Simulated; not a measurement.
**MgSe: a listed cell, distorted in several ways**

A set of self-consistent runs on MgSe under further strains and shifts, swapped elements, distortions that keep the symmetry, to map its energy surface near the listed cell.

Program: an electronic-structure code. Level of theory: DFT PBE, scalar-relativistic, plane waves, PAW. These are calculated values, not measurements.

### 1 Starting point

The structure is cubic, space group F-43m (No. 216). Conventional cell: a = 5.938 Å, b = 5.938 Å, c = 5.938 Å, α = 90.00°, β = 90.00°, γ = 90.00°. Mg (site symmetry -43m) has 4 Se at 2.57 Å as nearest neighbours. Se (site symmetry -43m) is surrounded by 4 Mg at 2.57 Å.

Coordinates:

```xyz
2
Lattice="0.0000 2.9689 2.9689 2.9689 0.0000 2.9689 2.9689 2.9689 0.0000" Properties=species:S:1:pos:R:3 pbc="T T T"
Mg    0.0000    0.0000    0.0000
Se    1.4845    1.4845    1.4845
```

The structure comes from the Materials Project (structure only).

### 2 A change within the space group

Against the listed cell: strain xx, yy, zz, yz, xz, xy = -0.8, -0.8, -0.8, +0.0, +0.0, +0.0 %.

Input file input.yaml:

```yaml
crystal:
  lattice:
    - [0.0, 2.9438402552, 2.9438402552]
    - [2.9438402552, 0.0, 2.9438402552]
    - [2.9438402552, 2.9438402552, 0.0]
  atoms:
    - { symbol: Mg, position: [0.0, 0.0, 0.0] }
    - { symbol: Se, position: [0.25, 0.25, 0.25] }
basis:
  ecutwfc: 420
kpoints:
  mp_grid: { grid: [8, 8, 8] }
hamiltonian:
  xc: pbe
scf:
  occupations: { method: gaussian, width: 0.02 }
output:
  forces: true
  stress: true
  eigenvalues: true
  populations: true
```

Started as:

```bash
$ dft run input.yaml --threads 1 --pin off --max-ram 1331MiB --backend cpu --events-out ev --progress --plain --runs-dir out
```

The log of the run (excerpt; [...] marks lines left out):

```text
Warning: RAYON_NUM_THREADS=1 ignored (pool sized by the plan → 1); use --threads N
[...]
Pseudopotentials: kind: paw
Pseudopotential: Mg, paw, valence charge 10, recommended cutoff 420 eV (normal), Mg.paw
Pseudopotential: Se, paw, valence charge 16, recommended cutoff 420 eV (normal), Se.paw
Functional definition: PBE
[...]
Crystal: 2 atoms, lattice volume = 51.024 Å³
Basis set: ecut = 420 eV, 965 PW (Γ), exchange–correlation on 60×60×60 points (8 copies of the dense FFT grid, shifted against one another)
Bands: 17, of which v1, the nominal top of the filled ones, is band 13 counted from 1 (12 counted from 0)
Symmetry: 24 space group operations
Space group: F-43m (ITA 216), of the structure as read, at distance tolerance 3.7e-5 Å
k-points: 29 of 512 (time reversal used)
[...]
SCF iter   1: F=—  HF=-7395.369421 eV  |F-HF|=—  |Δ(HF+E_count)|=         —  Δρ=5.51e-4  dr2=1.38e-4  ethr=1.77e-3  ⟨swp⟩=6.0  Hψ=2459  notcnv=0
[...]
SCF iter   6: F=-7395.369259 eV  HF=-7395.369259 eV  |F-HF|=4.00e-9  |Δ(HF+E_count)|=   2.19e-8  Δρ=3.33e-6  dr2=4.58e-9  ethr=1.33e-10  ⟨swp⟩=2.0  Hψ=1825  notcnv=0
[...]
SCF converged after 6 iterations
Free energy (F): -7395.369259 eV
[...]
E sigma→0 (E₀):  -7395.369259 eV
Fermi energy:    5.837605 eV
[...]
--- Forces (eV/Å), atoms counted from 1 ---
  atom   1  Mg     0.00000000    -0.00000000     0.00000000
  atom   2  Se    -0.00000000     0.00000000    -0.00000000
[...]
--- Stress (GPa, compression-positive) ---
        2.728099       0.000000      -0.000000
        0.000000       2.728099       0.000000
       -0.000000       0.000000       2.728099
  P = ⅓ Tr σ = 2.7281 GPa (27.281 kbar)
--- Band table (eV; the first three rows and the last of 29) ---
  k-point 0: bands = ["-69.8442", "-41.0630", "-41.0630", "-41.0630", "-41.0582", "-41.0582", "-36.5982", "-36.5982", "-36.5982", "-7.2540", "4.4483", "4.4483", "4.4483", "7.2267", "11.6574", "11.6574", "11.6574"]
[...]
--- Löwdin populations: 2 sites ---
  site symbol       q [e]
     0     Mg      8.5990
     1     Se     17.2796
  spilling = 0.004668 (of n_electrons = 26.000000)
```

It took 5.4 s on 1 thread of an x86-64 CPU, shared host; peak memory 0.34 GiB.

Per atom:

```
atom  Löwdin electrons
 Mg1              8.60
 Se2             17.28
```

### 3 One element swapped, cell strained: Mg → Zn, first probe

What differs from the listed cell: Zn takes all sites of Mg, and lengths are scaled by 0.956 as a first guess of the size; strain xx, yy, zz, yz, xz, xy = +4.9, +4.9, +4.9, +0.0, +0.0, +0.0 %.

Input file input.yaml:

```yaml
crystal:
  lattice:
    - [0.0, 2.9789982969, 2.9789982969]
    - [2.9789982969, 0.0, 2.9789982969]
    - [2.9789982969, 2.9789982969, 0.0]
  atoms:
    - { symbol: Zn, position: [0.0, 0.0, 0.0] }
    - { symbol: Se, position: [0.25, 0.25, 0.25] }
basis:
  ecutwfc: 420
kpoints:
  mp_grid: { grid: [6, 6, 6] }
hamiltonian:
  xc: pbe
scf:
  occupations: { method: gaussian, width: 0.1 }
output:
  forces: true
  stress: true
  eigenvalues: true
```

Started as:

```bash
$ dft run input.yaml --threads 1 --pin off --max-ram 1331MiB --backend cpu --events-out ev --progress --plain --runs-dir out
```

The log of the run (excerpt; [...] marks lines left out):

```text
Warning: RAYON_NUM_THREADS=1 ignored (pool sized by the plan → 1); use --threads N
[...]
[... 1 set-up line as earlier in the session ...]
Pseudopotential: Zn, paw, valence charge 12, recommended cutoff 420 eV (normal), Zn.paw
[... 2 set-up lines as earlier in the session ...]
[...]
Crystal: 2 atoms, lattice volume = 52.874 Å³
Basis set: ecut = 420 eV, 1037 PW (Γ), exchange–correlation on 60×60×60 points (8 copies of the dense FFT grid, shifted against one another)
Bands: 18, of which v1, the nominal top of the filled ones, is band 14 counted from 1 (13 counted from 0)
[... 1 set-up line as earlier in the session ...]
Space group: F-43m (ITA 216), of the structure as read, at distance tolerance 3.8e-5 Å
k-points: 16 of 216 (time reversal used)
[...]
SCF iter   1: F=—  HF=-8789.431130 eV  |F-HF|=—  |Δ(HF+E_count)|=         —  Δρ=8.31e-4  dr2=6.59e-4  ethr=1.77e-3  ⟨swp⟩=5.1  Hψ=1415  notcnv=0
[...]
SCF iter   6: F=-8789.431017 eV  HF=-8789.431017 eV  |F-HF|=1.46e-8  |Δ(HF+E_count)|=   4.78e-7  Δρ=2.94e-6  dr2=3.64e-9  ethr=3.12e-10  ⟨swp⟩=3.1  Hψ=1098  notcnv=0
[...]
SCF converged after 6 iterations
Free energy (F): -8789.431017 eV
[...]
E sigma→0 (E₀):  -8789.431017 eV
Fermi energy:    5.261717 eV
[...]
--- Forces (eV/Å), atoms counted from 1 ---
  atom   1  Zn     0.00000000    -0.00000000    -0.00000000
  atom   2  Se    -0.00000000     0.00000000    -0.00000000
[...]
--- Stress (GPa, compression-positive) ---
       -5.022211       0.000000      -0.000000
       -0.000000      -5.022211       0.000000
       -0.000000       0.000000      -5.022211
  P = ⅓ Tr σ = -5.0222 GPa (-50.222 kbar)
--- Band table (eV; the first three rows and the last of 16) ---
  k-point 0: bands = ["-41.6926", "-41.6926", "-41.6926", "-41.6903", "-41.6903", "-7.5202", "-1.2242", "-1.2242", "-1.2242", "-0.9753", "-0.9753", "4.8931", "4.8931", "4.8931", "5.6157", "10.7078", "10.7078", "10.7078"]
[...]
```

Wall time 3.2 s (1 thread of an x86-64 CPU, shared host); peak memory 0.33 GiB.

### 4 One element swapped, cell strained: Mg → Zn

input.yaml: that of step 3 with these lines changed.

```diff
@@ -11,3 +11,3 @@
 kpoints:
-  mp_grid: { grid: [6, 6, 6] }
+  mp_grid: { grid: [8, 8, 8] }
 hamiltonian:
@@ -15,3 +15,3 @@
 scf:
-  occupations: { method: gaussian, width: 0.1 }
+  occupations: { method: gaussian, width: 0.02 }
 output:
```

Started as:

```bash
$ dft run input.yaml --threads 1 --pin off --max-ram 1331MiB --backend cpu --events-out ev --progress --plain --runs-dir out
```

The log of the run (excerpt; [...] marks lines left out):

```text
Warning: RAYON_NUM_THREADS=1 ignored (pool sized by the plan → 1); use --threads N
[...]
[... 4 set-up lines as earlier in the session ...]
[...]
Crystal: 2 atoms, lattice volume = 52.874 Å³
Basis set: ecut = 420 eV, 1037 PW (Γ), exchange–correlation on 60×60×60 points (8 copies of the dense FFT grid, shifted against one another)
Bands: 18, of which v1, the nominal top of the filled ones, is band 14 counted from 1 (13 counted from 0)
[... 2 set-up lines as earlier in the session ...]
k-points: 29 of 512 (time reversal used)
[...]
SCF iter   1: F=—  HF=-8789.435685 eV  |F-HF|=—  |Δ(HF+E_count)|=         —  Δρ=9.66e-4  dr2=9.06e-4  ethr=1.77e-3  ⟨swp⟩=6.0  Hψ=2670  notcnv=0
[...]
SCF iter   6: F=-8789.435502 eV  HF=-8789.435502 eV  |F-HF|=1.96e-8  |Δ(HF+E_count)|=   5.57e-7  Δρ=3.35e-6  dr2=4.77e-9  ethr=3.57e-10  ⟨swp⟩=5.2  Hψ=2352  notcnv=0
[...]
SCF converged after 6 iterations
Free energy (F): -8789.435502 eV
[...]
E sigma→0 (E₀):  -8789.435502 eV
Fermi energy:    5.252298 eV
[...]
--- Forces (eV/Å), atoms counted from 1 ---
  atom   1  Zn     0.00000000    -0.00000000     0.00000000
  atom   2  Se    -0.00000000    -0.00000000     0.00000000
[...]
--- Stress (GPa, compression-positive) ---
       -5.031037      -0.000000      -0.000000
       -0.000000      -5.031037       0.000000
       -0.000000       0.000000      -5.031037
  P = ⅓ Tr σ = -5.0310 GPa (-50.310 kbar)
--- Band table (eV; the first three rows and the last of 29) ---
  k-point 0: bands = ["-41.6996", "-41.6996", "-41.6996", "-41.6973", "-41.6973", "-7.5242", "-1.2235", "-1.2235", "-1.2235", "-0.9743", "-0.9743", "4.8897", "4.8897", "4.8897", "5.6143", "10.7071", "10.7071", "10.7071"]
[...]
```

Wall time 5 s (1 thread of an x86-64 CPU, shared host); peak memory 0.36 GiB.

### 5 Variant: ecutrho_ratio 8, chi_scale 0.0

input.yaml: that of step 4 with these lines changed.

```diff
@@ -10,2 +10,3 @@
   ecutwfc: 420
+  ecutrho_ratio: 8
 kpoints:
@@ -16,5 +17,6 @@
   occupations: { method: gaussian, width: 0.02 }
+  initial_density: { chi_scale: 0.0 }
 output:
   forces: true
+  eigenvalues: true
   stress: true
-  eigenvalues: true
```

Started as:

```bash
$ dft run input.yaml --threads 1 --pin off --max-ram 1331MiB --backend cpu --events-out ev --progress --plain --runs-dir out
```

The log of the run (excerpt; [...] marks lines left out):

```text
Warning: RAYON_NUM_THREADS=1 ignored (pool sized by the plan → 1); use --threads N
[...]
[... 4 set-up lines as earlier in the session ...]
[...]
Crystal: 2 atoms, lattice volume = 52.874 Å³
Basis set: ecut = 420 eV, 1037 PW (Γ), exchange–correlation on 80×80×80 points (8 copies of the dense FFT grid, shifted against one another)
Bands: 18, of which v1, the nominal top of the filled ones, is band 14 counted from 1 (13 counted from 0)
[... 2 set-up lines as earlier in the session ...]
k-points: 29 of 512 (time reversal used)
[...]
SCF iter   1: F=—  HF=-8789.739231 eV  |F-HF|=—  |Δ(HF+E_count)|=         —  Δρ=3.23e-2  dr2=1.01e0  ethr=3.10e-3  ⟨swp⟩=6.0  Hψ=2555  notcnv=0
[...]
SCF iter   7: F=-8789.435488 eV  HF=-8789.435488 eV  |F-HF|=4.34e-8  |Δ(HF+E_count)|=   1.37e-6  Δρ=8.17e-6  dr2=1.89e-8  ethr=3.57e-10  ⟨swp⟩=3.4  Hψ=2140  notcnv=0
[...]
SCF converged after 7 iterations
Free energy (F): -8789.435488 eV
[...]
E sigma→0 (E₀):  -8789.435488 eV
Fermi energy:    5.252151 eV
[...]
--- Forces (eV/Å), atoms counted from 1 ---
  atom   1  Zn     0.00000000    -0.00000000     0.00000000
  atom   2  Se    -0.00000000     0.00000000     0.00000000
[...]
--- Stress (GPa, compression-positive) ---
       -5.030704      -0.000000      -0.000000
       -0.000000      -5.030704       0.000000
       -0.000000       0.000000      -5.030704
  P = ⅓ Tr σ = -5.0307 GPa (-50.307 kbar)
--- Band table (eV; the first three rows and the last of 29) ---
  k-point 0: bands = ["-41.6996", "-41.6996", "-41.6996", "-41.6973", "-41.6973", "-7.5243", "-1.2236", "-1.2236", "-1.2236", "-0.9744", "-0.9744", "4.8896", "4.8896", "4.8896", "5.6140", "10.7071", "10.7071", "10.7071"]
[...]
```

Run time: 6.7 s. Hardware: 1 thread of an x86-64 CPU, shared host; peak memory 0.38 GiB.

| run | ending | energy change | pressure (GPa) | gap (eV) | force (eV/Å) | cycles | time |
| --- | --- | --- | --- | --- | --- | --- | --- |
| step 4 | converged | 0 | -5.0 | 0.72 | 0.00 | 6 | 5 s |
| variant | converged | 0.0 meV/atom | -5.0 | 0.72 | 0.00 | 7 | 6.7 s |

Changing the numerical grids and start hardly moves the energy: 0.0 meV/atom.

### 6 A change within a subgroup

Against the listed cell: strain xx, yy, zz, yz, xz, xy = +1.8, +7.8, +1.8, +2.2, -0.2, +2.2 %; atoms moved by 0.03 Å root mean square, at most 0.03 Å.

Input file input.yaml:

```yaml
crystal:
  lattice:
    - [0.0608333285, 3.2655829494, 3.0874472878]
    - [3.0175884191, 0.1306921971, 3.0175884191]
    - [3.0874472878, 3.2655829494, 0.0608333285]
  atoms:
    - { symbol: Mg, position: [0.0004114561, -0.007532795, 0.0004114561] }
    - { symbol: Se, position: [0.2495885439, 0.257532795, 0.2495885439] }
basis:
  ecutwfc: 420
kpoints:
  mp_grid: { grid: [8, 8, 8] }
hamiltonian:
  xc: pbe
scf:
  occupations: { method: gaussian, width: 0.02 }
output:
  forces: true
  stress: true
  eigenvalues: true
```

Started as:

```bash
$ dft run input.yaml --threads 1 --pin off --max-ram 1331MiB --backend cpu --events-out ev --progress --plain --runs-dir out
```

The log of the run (excerpt; [...] marks lines left out):

```text
Warning: RAYON_NUM_THREADS=1 ignored (pool sized by the plan → 1); use --threads N
[...]
[... 4 set-up lines as earlier in the session ...]
[...]
Crystal: 2 atoms, lattice volume = 58.404 Å³
Basis set: ecut = 420 eV, 1141 PW (Γ), exchange–correlation on 64×60×64 points (8 copies of the dense FFT grid, shifted against one another)
Bands: 17, of which v1, the nominal top of the filled ones, is band 13 counted from 1 (12 counted from 0)
Symmetry: 2 space group operations
Space group: Cm (ITA 8), of the structure as read, at distance tolerance 3.9e-5 Å
k-points: 150 of 512 (time reversal used)
[...]
SCF iter   1: F=—  HF=-7395.298988 eV  |F-HF|=—  |Δ(HF+E_count)|=         —  Δρ=6.24e-4  dr2=4.18e-4  ethr=1.77e-3  ⟨swp⟩=6.2  Hψ=12681  notcnv=0
[...]
SCF iter   6: F=-7395.298152 eV  HF=-7395.298152 eV  |F-HF|=2.18e-9  |Δ(HF+E_count)|=   1.77e-7  Δρ=2.36e-6  dr2=4.24e-9  ethr=3.17e-10  ⟨swp⟩=2.9  Hψ=9754  notcnv=0
[...]
SCF converged after 6 iterations
Free energy (F): -7395.298152 eV
[...]
E sigma→0 (E₀):  -7395.298152 eV
Fermi energy:    4.364415 eV
[...]
--- Forces (eV/Å), atoms counted from 1 ---
  atom   1  Mg     0.30204182    -0.14421684     0.30204182
  atom   2  Se    -0.30202267     0.14421270    -0.30202267
[...]
--- Stress (GPa, compression-positive) ---
       -2.290245      -1.679408       0.513681
       -1.679408      -3.572416      -1.679408
        0.513681      -1.679408      -2.290245
  P = ⅓ Tr σ = -2.7176 GPa (-27.176 kbar)
--- Band table (eV; the first three rows and the last of 150) ---
  k-point 0: bands = ["-71.4193", "-42.2773", "-42.2773", "-42.2760", "-42.2701", "-42.2671", "-38.1816", "-38.1765", "-38.1607", "-8.0694", "3.1294", "3.2819", "3.2966", "5.4323", "9.7991", "10.0846", "10.5129"]
[...]
```

It took 20 s on 1 thread of an x86-64 CPU, shared host; peak memory 0.47 GiB.

### 7 Variant: lower_state_search standard

input.yaml: that of step 6 with these lines changed.

```diff
@@ -16,5 +16,6 @@
   occupations: { method: gaussian, width: 0.02 }
+  lower_state_search: standard
 output:
   forces: true
+  eigenvalues: true
   stress: true
-  eigenvalues: true
```

Started as:

```bash
$ dft run input.yaml --threads 1 --pin off --max-ram 1331MiB --backend cpu --events-out ev --progress --plain --runs-dir out
```

The log of the run (excerpt; [...] marks lines left out):

```text
Warning: RAYON_NUM_THREADS=1 ignored (pool sized by the plan → 1); use --threads N
[...]
[... 4 set-up lines as earlier in the session ...]
[...]
Crystal: 2 atoms, lattice volume = 58.404 Å³
Basis set: ecut = 420 eV, 1141 PW (Γ), exchange–correlation on 64×60×64 points (8 copies of the dense FFT grid, shifted against one another)
Bands: 17, of which v1, the nominal top of the filled ones, is band 13 counted from 1 (12 counted from 0)
[... 2 set-up lines as earlier in the session ...]
k-points: 150 of 512 (time reversal used)
[...]
SCF iter   1: F=—  HF=-7395.298988 eV  |F-HF|=—  |Δ(HF+E_count)|=         —  Δρ=6.24e-4  dr2=4.18e-4  ethr=1.77e-3  ⟨swp⟩=6.2  Hψ=12681  notcnv=0
[...]
SCF iter   6: F=-7395.298152 eV  HF=-7395.298152 eV  |F-HF|=2.18e-9  |Δ(HF+E_count)|=   1.77e-7  Δρ=2.36e-6  dr2=4.24e-9  ethr=3.17e-10  ⟨swp⟩=2.9  Hψ=9754  notcnv=0
[...]
SCF converged after 6 iterations
Free energy (F): -7395.298152 eV
[...]
E sigma→0 (E₀):  -7395.298152 eV
Fermi energy:    4.364415 eV
[...]
--- Forces (eV/Å), atoms counted from 1 ---
  atom   1  Mg     0.30204182    -0.14421684     0.30204182
  atom   2  Se    -0.30202267     0.14421270    -0.30202267
[...]
--- Stress (GPa, compression-positive) ---
       -2.290245      -1.679408       0.513681
       -1.679408      -3.572416      -1.679408
        0.513681      -1.679408      -2.290245
  P = ⅓ Tr σ = -2.7176 GPa (-27.176 kbar)
--- Band table (eV; the first three rows and the last of 150) ---
  k-point 0: bands = ["-71.4193", "-42.2773", "-42.2773", "-42.2760", "-42.2701", "-42.2671", "-38.1816", "-38.1765", "-38.1607", "-8.0694", "3.1294", "3.2819", "3.2966", "5.4323", "9.7991", "10.0846", "10.5129"]
[...]
```

It took 21 s on 1 thread of an x86-64 CPU, shared host; peak memory 0.47 GiB.

| run | ending | energy change | pressure (GPa) | gap (eV) | force (eV/Å) | cycles | time |
| --- | --- | --- | --- | --- | --- | --- | --- |
| step 6 | converged | 0 | -2.7 | 2.14 | 0.45 | 6 | 20 s |
| variant | converged | 0.0 meV/atom | -2.7 | 2.14 | 0.45 | 6 | 21 s |

The changed input (search for lower states) leaves the energy the same to the digits printed.

### 8 Results

```
step                                         case  energy (meV/atom)  pressure (GPa)  largest force (eV/Å)  gap on the mesh (eV)
   2              a change within the space group               +0.0             2.7                  0.00                  2.78
   4  one element swapped, cell strained: Mg → Zn                n/a            -5.0                  0.00                  0.72
   6                   a change within a subgroup              +35.6            -2.7                  0.45                  2.14
```

Energies are counted from step 2, with the smearing taken to zero. Other atoms or functionals have another zero of energy (n/a). 

**Reading.** Among the distorted cells of the listed formula and level the largest force, 0.45 eV/Å, comes in step 6, shared by 2 atoms. Among the distorted cells of the listed formula and level the gap runs from 2.14 eV to 2.78 eV.

The gaps are Kohn-Sham values of a semilocal functional, not quasiparticle or optical gaps. Such gaps usually fall short of the measured ones.
